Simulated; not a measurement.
# ZrO2: a point defect seen from the nuclei (Te on an O site), part 2 of 2

Wanted: the field gradients around Te on an O site in ZrO2, cell charge 0, before and after the neighbours move. The cell is a supercell built from a computed entry of the Materials Project. Planned: a single point, then a relaxation.

DFT, PBE, plane-wave PAW, default files, scalar-relativistic. Earlier steps stand in the parts before.

## (3) Ions relaxed

File input.yaml:

```yaml
crystal:
  lattice:
    - [0.0, 5.0901454116, 5.0901454116]
    - [5.0901454116, 0.0, 5.0901454116]
    - [5.0901454116, 5.0901454116, 0.0]
  atoms:
    - { symbol: Zr, position: [0.0, 0.0, 0.0] }
    - { symbol: Zr, position: [0.0, 0.0, 0.5] }
    - { symbol: Zr, position: [0.0, 0.5, 0.0] }
    - { symbol: Zr, position: [0.0, 0.5, 0.5] }
    - { symbol: Zr, position: [0.5, 0.0, 0.0] }
    - { symbol: Zr, position: [0.5, 0.0, 0.5] }
    - { symbol: Zr, position: [0.5, 0.5, 0.0] }
    - { symbol: Zr, position: [0.5, 0.5, 0.5] }
    - { symbol: Te, position: [0.125, 0.125, 0.125] }
    - { symbol: O, position: [0.125, 0.125, 0.625] }
    - { symbol: O, position: [0.125, 0.625, 0.125] }
    - { symbol: O, position: [0.125, 0.625, 0.625] }
    - { symbol: O, position: [0.625, 0.125, 0.125] }
    - { symbol: O, position: [0.625, 0.125, 0.625] }
    - { symbol: O, position: [0.625, 0.625, 0.125] }
    - { symbol: O, position: [0.625, 0.625, 0.625] }
    - { symbol: O, position: [0.375, 0.375, 0.375] }
    - { symbol: O, position: [0.375, 0.375, 0.875] }
    - { symbol: O, position: [0.375, 0.875, 0.375] }
    - { symbol: O, position: [0.375, 0.875, 0.875] }
    - { symbol: O, position: [0.875, 0.375, 0.375] }
    - { symbol: O, position: [0.875, 0.375, 0.875] }
    - { symbol: O, position: [0.875, 0.875, 0.375] }
    - { symbol: O, position: [0.875, 0.875, 0.875] }
kpoints:
  mp_grid: { grid: [3, 3, 3] }
scf:
  occupations: { method: fermi_dirac, width: 0.01 }
hamiltonian:
  xc: pbe
  pseudopotentials: { kind: paw }
output:
  forces: true
  stress: true
  populations: true
  efg:
    quadrupole_moments_barn: { Zr: -0.176, O: -0.02558 }
    contact_densities: true
relax:
  f_tol: 0.03
  max_steps: 40
```

Command:

```console
> dft run input.yaml --threads 1 --pin off --max-ram 2560MiB --backend cpu --events-out ev --progress --plain --runs-dir out
```

Standard output:

```text
Warning: output.stress: scf.convergence.dr2_threshold = 1e-7 eV (the SCF's general default) is looser than the 2.4e-9 eV advised for a printed stress (1e-10 eV for each atom of the cell: 24). What an SCF threshold leaves in a stress goes as its square root, and in the free energy as the threshold itself, and one threshold admits the most on a small cell: of the crystals measured, under no hybrid functional and no lock of the moments, on runs that ended without the residual-converged pass, on stresses that held no estimate of that error, the worst erred by over 100 MPa in a component at 1e-7 eV an atom and by under 5 at 1e-10. Every solve of this run answers to scf.convergence.dr2_threshold, and the tensor of one is reported: a single SCF on the reported geometry and on this run's grids (its basis.xc_grid and basis.ecutrho_ratio typed), with scf.convergence.dr2_threshold at 2.4e-9 eV or tighter, prints it and tightens no other solve. Else set scf.convergence.dr2_threshold to 2.4e-9 eV or tighter. The threshold is an SCF's pass mark: one that does not reach it within its budget of iterations ends unconverged, or closes short of it on a stop that the run arms, and scf.convergence.dr2_threshold's page says what that costs each kind of run
Warning: RAYON_NUM_THREADS=1 ignored (pool sized by the plan → 1); use --threads N
Zr, Te: output.efg is read without spin–orbit coupling, which moves field gradients at and beside such atoms by some per cent and up to a factor of two; PAW files take it under magnetization.noncollinear and magnetization.spin_orbit
Engine: dft, x86_64-unknown-linux-gnu
Pseudopotentials: kind: paw
Pseudopotential: Zr, paw, valence charge 12, recommended cutoff 420 eV (normal), Zr.paw
Pseudopotential: Te, paw, valence charge 16, recommended cutoff 420 eV (normal), Te.paw
Pseudopotential: O, paw, valence charge 6, recommended cutoff 420 eV (normal), O.paw
Functional definition: PBE
  parameter kappa = 0.804
  parameter beta = 0.06672455060314922
  exchange = pbe_x(kappa = kappa, mu = beta*pi^2/3)
  correlation = pbe_c(beta = beta)
Crystal: 24 atoms, lattice volume = 263.767 Å³
Basis set: ecut = 420 eV, 5065 PW (Γ), exchange–correlation on 100×100×100 points (8 copies of the dense FFT grid, shifted against one another)
Bands: 125, of which v1, the nominal top of the filled ones, is band 101 counted from 1 (100 counted from 0)
Symmetry: 24 space group operations
Space group: F-43m (ITA 216), of the structure as read, at distance tolerance 6.4e-5 Å
k-points: 4 of 27 (time reversal used)
Non-local potential: Zr, projectors of the file, l = 0: 3, l = 1: 2, l = 2: 2, l = 3: 2
Non-local potential: Te, projectors of the file, l = 0: 2, l = 1: 2, l = 2: 2, l = 3: 2
Non-local potential: O, projectors of the file, l = 0: 2, l = 1: 2, l = 2: 1
PAW form: soft (Blöchl's): semilocal exchange-correlation on the pseudo side does not see the compensation charge
PAW one-centre angular grid: Zr, 590 points (default); XC on 64 Gauss nodes
PAW one-centre angular grid: Te, 590 points (default); XC on 64 Gauss nodes
PAW one-centre angular grid: O, 110 points (default); XC on 64 Gauss nodes
Initial density: superposition of atomic densities (neutral atoms: chi_scale 0, normalization atom), corrected by the library's trained network
Initial wavefunctions: pseudopotential atomic-orbital guess
Functional: x = pbe(κ = 0.804, μ = 0.2195149727645171), c = pbe(β = 0.06672455060314922)
SCF iter   1: F=—  HF=-48983.072808 eV  |F-HF|=—  |Δ(HF+E_count)|=         —  Δρ=6.26e-3  dr2=1.27e-1  ethr=1.77e-3  ⟨swp⟩=6.8  Hψ=1898  notcnv=0  defer=19
preconditioner: auto → Resta (q_TF=auto, 2.610 Å⁻¹)  ε∞=4.4  [insulator: Δε(μ)=2.323 eV  Ē_g=16.409 eV  σ=0.010 eV  W_gap=1.00  n_scr=64 (ndim 8)  ℏωp=30.3 eV  f_vac=0.020  D(μ)=0.00/eV (n_scr^D=0)  ε∞_Penn≈4.4]
SCF iter   2: F=—  HF=-48983.051959 eV  |F-HF|=—  |Δ(HF+E_count)|=   2.08e-2  Δρ=3.26e-3  dr2=1.65e-2  ethr=6.27e-5  ⟨swp⟩=2.0  Hψ=767  notcnv=0  defer=73
SCF iter   3: F=—  HF=-48983.051776 eV  |F-HF|=—  |Δ(HF+E_count)|=   1.83e-4  Δρ=1.38e-3  dr2=4.87e-3  ethr=8.17e-6  ⟨swp⟩=2.0  Hψ=690  notcnv=0  defer=73
SCF iter   4: F=—  HF=-48983.051953 eV  |F-HF|=—  |Δ(HF+E_count)|=   1.77e-4  Δρ=3.61e-4  dr2=2.23e-4  ethr=2.41e-6  ⟨swp⟩=2.0  Hψ=802  notcnv=0  defer=73
SCF iter   5: F=—  HF=-48983.051958 eV  |F-HF|=—  |Δ(HF+E_count)|=   5.07e-6  Δρ=1.80e-4  dr2=8.03e-5  ethr=1.11e-7  ⟨swp⟩=2.0  Hψ=681  notcnv=0  defer=73
SCF iter   6: F=-48983.051947 eV  HF=-48983.051947 eV  |F-HF|=1.97e-7  |Δ(HF+E_count)|=   1.10e-5  Δρ=4.34e-5  dr2=4.58e-6  ethr=1.11e-8  ⟨swp⟩=3.0  Hψ=1838  notcnv=0
SCF 1 converged in 6 iterations: F = -48983.051947 eV  dr2 = 4.58e-6
relax step   1: F+E_penalty+E_count = -48983.05194729 eV  Δ(F+E_penalty+E_count) = +0.000e0 eV  max|allowed force component| = 8.024e0 eV/Å  Δτ_max = 0.0000 Å  (6 SCF iters, dr2 threshold 2.25e-5 eV, accepted)
[... 12 lines left out ...]
relax step   2: F+E_penalty+E_count = -48988.99463465 eV  Δ(F+E_penalty+E_count) = -5.943e0 eV  max|allowed force component| = 1.602e0 eV/Å  Δτ_max = 0.1950 Å  (7 SCF iters, dr2 threshold 1.00e-4 eV, accepted)
[... 8 lines left out ...]
relax step   3: F+E_penalty+E_count = -48989.72639645 eV  Δ(F+E_penalty+E_count) = -7.318e-1 eV  max|allowed force component| = 6.898e-1 eV/Å  Δτ_max = 0.0847 Å  (6 SCF iters, dr2 threshold 1.00e-4 eV, accepted)
[... 8 lines left out ...]
relax step   4: F+E_penalty+E_count = -48989.96241762 eV  Δ(F+E_penalty+E_count) = -2.360e-1 eV  max|allowed force component| = 1.318e-1 eV/Å  Δτ_max = 0.0482 Å  (6 SCF iters, dr2 threshold 2.97e-5 eV, accepted)
[... 7 lines left out ...]
relax step   5: F+E_penalty+E_count = -48989.96677011 eV  Δ(F+E_penalty+E_count) = -4.352e-3 eV  max|allowed force component| = 2.231e-2 eV/Å  Δτ_max = 0.0067 Å  (5 SCF iters, dr2 threshold 1.08e-6 eV, accepted)
[... 6 lines left out ...]
relax step   6: F+E_penalty+E_count = -48989.96677027 eV  Δ(F+E_penalty+E_count) = -1.592e-7 eV  max|allowed force component| = 2.237e-2 eV/Å  Δτ_max = 0.0000 Å  (3 SCF iters, accepted)
NSCF: frozen V_eff on 4 k-points
the band table was solved once a step of the walk had ended and its energy, with any forces and stress, was formed, with the checks that follow a solve (2355 applications of the Hamiltonian). They found nothing against the state; the energy, forces and stress were not computed again (output.eigenvalues in the input reference)
SCF converged after 3 iterations
Free energy (F): -48989.966770 eV
Harris-Foulkes:  -48989.966770 eV  (|F-HF|=2.18e-8)
Internal energy: -48989.966770 eV  (E = F + TS)
E sigma→0 (E₀):  -48989.966770 eV
Fermi energy:    15.518883 eV
--- Per-component energies (eV) ---
[... 14 lines left out ...]
--- Forces (eV/Å), atoms counted from 1 ---
  atom   1  Zr    -0.00102810    -0.00102810    -0.00102810
  atom   2  Zr     0.00102810     0.00102810    -0.00102810
  atom   3  Zr     0.00102810    -0.00102810     0.00102810
  atom   4  Zr     0.02237309    -0.02237309    -0.02237309
  atom   5  Zr    -0.00102810     0.00102810     0.00102810
  atom   6  Zr    -0.02237309     0.02237309    -0.02237309
  atom   7  Zr    -0.02237309    -0.02237309     0.02237309
  atom   8  Zr     0.02237309     0.02237309     0.02237309
  atom   9  Te    -0.00000000     0.00000000     0.00000000
  atom  10  O     -0.00000000     0.00000000     0.01754777
  atom  11  O     -0.00000000     0.01754777    -0.00000000
  atom  12  O     -0.01754777     0.00000000     0.00000000
  atom  13  O      0.01754777     0.00000000     0.00000000
  atom  14  O     -0.00000000    -0.01754777    -0.00000000
  atom  15  O     -0.00000000     0.00000000    -0.01754777
  atom  16  O      0.00000000     0.00000000     0.00000000
  atom  17  O      0.00000000     0.00000000    -0.00000000
  atom  18  O      0.00000000    -0.00000000    -0.00739395
  atom  19  O      0.00000000    -0.00739395     0.00000000
  atom  20  O      0.00739395    -0.00000000    -0.00000000
  atom  21  O     -0.00739395    -0.00000000    -0.00000000
  atom  22  O      0.00000000     0.00739395     0.00000000
  atom  23  O      0.00000000     0.00000000     0.00739395
  atom  24  O     -0.00000000     0.00000000     0.00000000
  max |Σ_I F_I| component: 6.30e-17 eV/Å
--- Stress (GPa, compression-positive) ---
       33.531977      -0.000000      -0.000000
        0.000000      33.531977       0.000000
       -0.000000       0.000000      33.531977
  P = ⅓ Tr σ = 33.5320 GPa (335.320 kbar)
--- PAW observables at the nuclei: V_zz in 10²¹ V/m², potentials from the cell's mean, atoms counted from 1 ---
  atom   1  Zr V_zz =    -8.825834   η = 0.0000   by run symmetry: allowed   C_q = +37.5598 MHz
            electrostatic potential = -5928.697711 V   contact ρ = 490528.222237 e/Å³
  atom   2  Zr V_zz =    -8.825834   η = 0.0000   by run symmetry: allowed   C_q = +37.5598 MHz
            electrostatic potential = -5928.697711 V   contact ρ = 490528.222237 e/Å³
  atom   3  Zr V_zz =    -8.825834   η = 0.0000   by run symmetry: allowed   C_q = +37.5598 MHz
            electrostatic potential = -5928.697711 V   contact ρ = 490528.222237 e/Å³
  atom   4  Zr V_zz =    -0.597662   η = 0.0000   by run symmetry: allowed   C_q = +2.5434 MHz
            electrostatic potential = -5928.341603 V   contact ρ = 490527.356881 e/Å³
  atom   5  Zr V_zz =    -8.825834   η = 0.0000   by run symmetry: allowed   C_q = +37.5598 MHz
            electrostatic potential = -5928.697711 V   contact ρ = 490528.222237 e/Å³
  atom   6  Zr V_zz =    -0.597662   η = 0.0000   by run symmetry: allowed   C_q = +2.5434 MHz
            electrostatic potential = -5928.341603 V   contact ρ = 490527.356881 e/Å³
  atom   7  Zr V_zz =    -0.597662   η = 0.0000   by run symmetry: allowed   C_q = +2.5434 MHz
            electrostatic potential = -5928.341603 V   contact ρ = 490527.356881 e/Å³
  atom   8  Zr V_zz =    -0.597662   η = 0.0000   by run symmetry: allowed   C_q = +2.5434 MHz
            electrostatic potential = -5928.341603 V   contact ρ = 490527.356881 e/Å³
  atom   9  Te V_zz =    -0.000000   η = 0.0000   by run symmetry: forbidden
            electrostatic potential = -8655.057477 V   contact ρ = 1468725.801286 e/Å³
  atom  10  O  V_zz =    +1.107306   η = 0.3654   by run symmetry: allowed   C_q = -0.6849 MHz
            electrostatic potential = -630.356418 V   contact ρ = 2156.724288 e/Å³
  atom  11  O  V_zz =    +1.107306   η = 0.3654   by run symmetry: allowed   C_q = -0.6849 MHz
            electrostatic potential = -630.356418 V   contact ρ = 2156.724288 e/Å³
  atom  12  O  V_zz =    +1.107306   η = 0.3654   by run symmetry: allowed   C_q = -0.6849 MHz
            electrostatic potential = -630.356418 V   contact ρ = 2156.724288 e/Å³
  atom  13  O  V_zz =    +1.107306   η = 0.3654   by run symmetry: allowed   C_q = -0.6849 MHz
            electrostatic potential = -630.356418 V   contact ρ = 2156.724288 e/Å³
  atom  14  O  V_zz =    +1.107306   η = 0.3654   by run symmetry: allowed   C_q = -0.6849 MHz
            electrostatic potential = -630.356418 V   contact ρ = 2156.724288 e/Å³
  atom  15  O  V_zz =    +1.107306   η = 0.3654   by run symmetry: allowed   C_q = -0.6849 MHz
            electrostatic potential = -630.356418 V   contact ρ = 2156.724288 e/Å³
  atom  16  O  V_zz =    -0.000000   η = 0.0000   by run symmetry: forbidden   C_q = +0.0000 MHz
            electrostatic potential = -631.158376 V   contact ρ = 2156.721247 e/Å³
  atom  17  O  V_zz =    +0.000000   η = 0.0000   by run symmetry: forbidden   C_q = -0.0000 MHz
            electrostatic potential = -630.756858 V   contact ρ = 2156.726058 e/Å³
  atom  18  O  V_zz =    +1.176150   η = 0.8644   by run symmetry: allowed   C_q = -0.7275 MHz
            electrostatic potential = -630.914516 V   contact ρ = 2157.226097 e/Å³
  atom  19  O  V_zz =    +1.176150   η = 0.8644   by run symmetry: allowed   C_q = -0.7275 MHz
            electrostatic potential = -630.914516 V   contact ρ = 2157.226097 e/Å³
  atom  20  O  V_zz =    +1.176150   η = 0.8644   by run symmetry: allowed   C_q = -0.7275 MHz
            electrostatic potential = -630.914516 V   contact ρ = 2157.226097 e/Å³
  atom  21  O  V_zz =    +1.176150   η = 0.8644   by run symmetry: allowed   C_q = -0.7275 MHz
            electrostatic potential = -630.914516 V   contact ρ = 2157.226097 e/Å³
  atom  22  O  V_zz =    +1.176150   η = 0.8644   by run symmetry: allowed   C_q = -0.7275 MHz
            electrostatic potential = -630.914516 V   contact ρ = 2157.226097 e/Å³
  atom  23  O  V_zz =    +1.176150   η = 0.8644   by run symmetry: allowed   C_q = -0.7275 MHz
            electrostatic potential = -630.914516 V   contact ρ = 2157.226097 e/Å³
  atom  24  O  V_zz =    -0.000000   η = 0.0000   by run symmetry: forbidden   C_q = +0.0000 MHz
            electrostatic potential = -629.271046 V   contact ρ = 2157.300695 e/Å³
--- Band table (eV) ---
[... 4 lines left out ...]
--- Relaxed structure (6 steps of the walk, 6 accepted, 0 SCFs on fresh bases) ---
  F+E_penalty+E_count = -48989.96677027 eV   max|allowed force component| = 2.237e-2 eV/Å
  atoms:
    - { symbol: Zr, position: [-0.013121515034854214, -0.013121515034854203, -0.013121515034854205] }
    - { symbol: Zr, position: [-0.013121515034854208, -0.013121515034854208, 0.5393645451045627] }
    - { symbol: Zr, position: [-0.013121515034854203, 0.5393645451045626, -0.013121515034854203] }
    - { symbol: Zr, position: [-0.009589177873627452, 0.5031963926245425, 0.5031963926245424] }
    - { symbol: Zr, position: [0.5393645451045626, -0.013121515034854203, -0.013121515034854203] }
    - { symbol: Zr, position: [0.5031963926245425, -0.009589177873627452, 0.5031963926245424] }
    - { symbol: Zr, position: [0.5031963926245425, 0.5031963926245425, -0.009589177873627452] }
    - { symbol: Zr, position: [0.5031963926245425, 0.5031963926245425, 0.5031963926245425] }
    - { symbol: Te, position: [0.125, 0.125, 0.125] }
    - { symbol: O, position: [0.11810391493077964, 0.11810391493077964, 0.6318960850692202] }
    - { symbol: O, position: [0.11810391493077965, 0.6318960850692202, 0.11810391493077965] }
    - { symbol: O, position: [0.11810391493077954, 0.6318960850692203, 0.6318960850692203] }
    - { symbol: O, position: [0.6318960850692202, 0.11810391493077965, 0.11810391493077965] }
    - { symbol: O, position: [0.6318960850692203, 0.11810391493077954, 0.6318960850692203] }
    - { symbol: O, position: [0.6318960850692203, 0.6318960850692203, 0.11810391493077954] }
    - { symbol: O, position: [0.625, 0.625, 0.625] }
    - { symbol: O, position: [0.375, 0.375, 0.375] }
    - { symbol: O, position: [0.3885212146924637, 0.3885212146924637, 0.8614787853075365] }
    - { symbol: O, position: [0.3885212146924637, 0.8614787853075365, 0.3885212146924636] }
    - { symbol: O, position: [0.3885212146924636, 0.8614787853075366, 0.8614787853075366] }
    - { symbol: O, position: [0.8614787853075365, 0.3885212146924637, 0.3885212146924636] }
    - { symbol: O, position: [0.8614787853075366, 0.3885212146924636, 0.8614787853075366] }
    - { symbol: O, position: [0.8614787853075366, 0.8614787853075366, 0.3885212146924636] }
    - { symbol: O, position: [0.8750000000000001, 0.8750000000000001, 0.8750000000000001] }
--- Löwdin populations: 24 sites ---
  site symbol       q [e]
     0     Zr     10.8316
     1     Zr     10.8316
     2     Zr     10.8316
     3     Zr     10.5505
     4     Zr     10.8316
     5     Zr     10.5505
     6     Zr     10.5505
     7     Zr     10.5505
     8     Te     15.6088
     9      O      6.6566
    10      O      6.6566
    11      O      6.6566
    12      O      6.6566
    13      O      6.6566
    14      O      6.6566
    15      O      6.6316
    16      O      6.7458
    17      O      6.6975
    18      O      6.6975
    19      O      6.6975
    20      O      6.6975
    21      O      6.6975
    22      O      6.6975
    23      O      6.4974
  spilling = 0.004273 (of n_electrons = 202.000000)
```

It took 84 s on 1 thread of Intel Xeon Platinum 8488C (Sapphire Rapids), shared host; peak memory 0.77 GiB.

Relaxation path:

```
step  energy change (eV)  largest force component (eV/Å)
   1              0.0000                           8.024
   2             -5.9427                           1.602
   3             -6.6744                           0.690
   4             -6.9105                           0.132
   5             -6.9148                           0.022
   6             -6.9148                           0.022
```

Atom 1 and its like (Zr) moved farthest, 0.231 Å; the mean move was 0.100 Å.

State: gap on the mesh 2.01 eV, largest force 0.039 eV/Å, pressure 33.5 GPa.

Beside the values of step 2 (V_zz in 10²¹ V/m²):

```csv
site,atoms,"V_zz, PBE","V_zz, PBE relaxed","η, PBE","η, PBE relaxed"
Te,9,0.00,0.00,–,–
Zr1,"1, 2, 3, …",-3.30,-8.83,0.00,0.00
O18,"18, 19, 20, …",0.87,1.18,0.15,0.86
O10,"10, 11, 12, …",-0.11,1.11,0.75,0.37
Zr4,"4, 6, 7, …",0.047,-0.60,0.00,0.00
O17,17,0.00,0.00,–,–
O24,24,0.00,0.00,–,–
O16,16,0.00,0.00,–,–
```

The printed gradients, by site:

| site | atoms | distance from the defect (Å) | V_zz (10²¹ V/m²) | η | C_Q (MHz) |
| --- | --- | --- | --- | --- | --- |
| Te | 9 | 0.00 | 0.00 | – | – |
| Zr1 | 1, 2, 3, 5 | 2.44 | -8.83 | 0.00 | 37.6 (⁹¹Zr) |
| O18 | 18, 19, 20, 21, … | 2.68 | 1.18 | 0.86 | -0.727 (¹⁷O) |
| O10 | 10, 11, 12, 13, … | 3.60 | 1.11 | 0.37 | -0.685 (¹⁷O) |
| Zr4 | 4, 6, 7, 8 | 4.23 | -0.60 | 0.00 | 2.54 (⁹¹Zr) |
| O17 | 17 | 4.41 | 0.00 | – | 0 (¹⁷O) |
| O24 | 24 | 4.41 | 0.00 | – | 0 (¹⁷O) |
| O16 | 16 | 5.09 | 0.00 | – | 0 (¹⁷O) |

Direction of the V_zz axis (Cartesian unit vector):

```
site  atom      x      y     z
 Zr1     1   0.58   0.58  0.58
 Zr4     4  -0.58   0.58  0.58
 O10    10   0.00   0.00  1.00
 O18    18   0.71  -0.71  0.00
```

The sizes of the gradients above 0.15 moved by over a factor of two in the median, over a factor of two at the site that moves most (small gradients counted from 0.15; O10, -0.11 to 1.11), with a change of sign at O10.

## (4) Simulated spectra, from step 3

⁹¹Zr (I = 5/2, Q = -176.0 mb) at 23.5 T, Larmor frequency 93.4 MHz. Second-order quadrupolar shifts of the central transition; chemical shifts are not computed, so all sites share one zero.

```
site  count  C_Q (MHz)     η  ν_Q (MHz)  δ_QIS (ppm)
 Zr1      4       37.6  0.00       5.63       -970.1
 Zr4      4       2.54  0.00      0.382         -4.4
```

⁹¹Zr central transition, static powder:

kHz, intensity and a bar:
```
   -324.6          2 
   -294.2         20 ######
   -263.8         12 ###
   -233.4          9 ##
   -202.9          8 ##
   -172.5          7 ##
   -142.1          6 ##
   -111.7          6 ##
    -81.3          6 #
    -50.9          6 #
    -20.5         44 #############
     10.0        100 ##############################
     40.4          5 #
     70.8          5 #
    101.2          6 ##
    131.6          9 ##
    162.0         14 ####
    192.5          1
```

## (5) Outcome

What follows sums up all 2 parts.

| quantity | value |
| --- | --- |
| state (step 3) | gap on the mesh 2.01 eV, largest force 0.039 eV/Å, pressure 33.5 GPa |
| V_zz by site, step 3 (10²¹ V/m²) | Te 0.00, Zr1 -8.83, O18 1.18, O10 1.11, Zr4 -0.60, O17 0.00, O24 0.00, O16 0.00 |
| largest C_Q in size, step 3 | 37.6 MHz, ⁹¹Zr at Zr1 |
| step 3 (ions relaxed) against step 2 | over a factor of two in the median, over a factor of two at the site that moves most (small gradients counted from 0.15; O10, -0.11 to 1.11), with a change of sign at O10 |

What this shows: The largest gradient sits at Zr1 (7 O at 1.97–2.36 Å, 1 Te at 2.44 Å). The runs allow no spin. The relaxation kept the symmetry F-43m, so a distorted place of lower energy may have been missed. The cell stands at 34 GPa, so host cell and defect together are far from ambient conditions, and the values don't describe a crystal at zero pressure. Relaxing moved atoms by up to 0.23 Å and single gradients by over a factor of two in size (gradients over 0.15 counted), so at some sites the starting positions were a poor guide. At 23.5 T the ⁹¹Zr line of the largest coupling listed spans about 470 kHz, too broad for magic-angle spinning to narrow; it calls for wide-line methods. The defect repeats with the cell of 24 atoms, so it feels its images: sites between two images don't show the values beside a lone defect, and zeros or small values of η there can come from the images' arrangement. The relaxation keeps the site symmetry -43m of the start, so the impurity can't leave its site; a start off the site could end lower. This high-symmetry form of ZrO2 is unstable when cold, to shifts of the oxygen columns, towards the tetragonal form. The symmetry of the cell holds that distortion back, wholly or in part, and it would change the gradients strongly. The cell keeps the host's lattice, where the PBE pressure is 34 GPa. The gap, too, lacks spin–orbit coupling.

These are semilocal Kohn-Sham gaps, which aren't the measured quantity. Such gaps usually fall short of the measured ones; spin-orbit coupling, left out here, narrows gaps with Te, so the two errors partly cancel.
